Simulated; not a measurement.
HfPbO₃: from a migration barrier to a jump rate

Method: DFT PBEsol, scalar-relativistic, plane waves, PAW. Cutoff 420 eV, Γ-centred 4×4×4 k-points, Gaussian smearing of 0.05 eV. Spin–orbit coupling is left out, which can shift energies with elements as heavy as these. No spin polarisation.

In a supercell of 20 sites an atom of O jumps into a neighbouring O vacancy, a = 2.91 Å from site to site in the perfect crystal, with a cell charge of +2 (uniform background, no finite-size correction). The half-way point, relaxed in its symmetry, lies 0.295 eV above the relaxed vacancy. Take it as the barrier; the order of the saddle wasn't checked, and the cell is small.

Question: With an assumed attempt frequency of 10¹³ s⁻¹, how often does the jump happen, and how fast does the vacancy diffuse?

Answer: Transition-state theory gives Γ = ν exp(−E/k_BT), and one such jump direction contributes Γa²/6 to the vacancy's diffusion coefficient averaged over directions:

| T (K) | E/k_BT | Γ (1/s) | Γa²/6 (cm²/s) |
| --- | --- | --- | --- |
| 300 | 11.4 | 1.1 × 10^8 | 1.5 × 10^-8 |
| 600 | 5.7 | 3.3 × 10^10 | 4.7 × 10^-6 |
| 1000 | 3.4 | 3.2 × 10^11 | 4.6 × 10^-5 |
| 1500 | 2.3 | 1.0 × 10^12 | 1.4 × 10^-4 |

The rate reaches one jump a second at T = E/(k_B ln 10¹³) = 115 K. The number of equivalent jumps multiplies D if they link up through the crystal; a hop between two sites alone gives no long-range diffusion, which then waits on a higher barrier. In either case the atoms' own diffusion carries the vacancy concentration and a correlation factor besides. Rows above the melting point are formal, and so are rows where E/k_BT falls under about 3, since the theory needs rare jumps.

Question: How much does an error of 0.1 eV in the barrier matter?

Answer: It multiplies the rate by exp(0.1 eV/k_BT): 48 at 300 K and 3.2 at 1000 K, more than the usual doubt about ν at low temperature.

Cost: 2 runs of about 9.7 core-minutes in all, on AMD EPYC 9R45 (Zen 5) (shared hosts).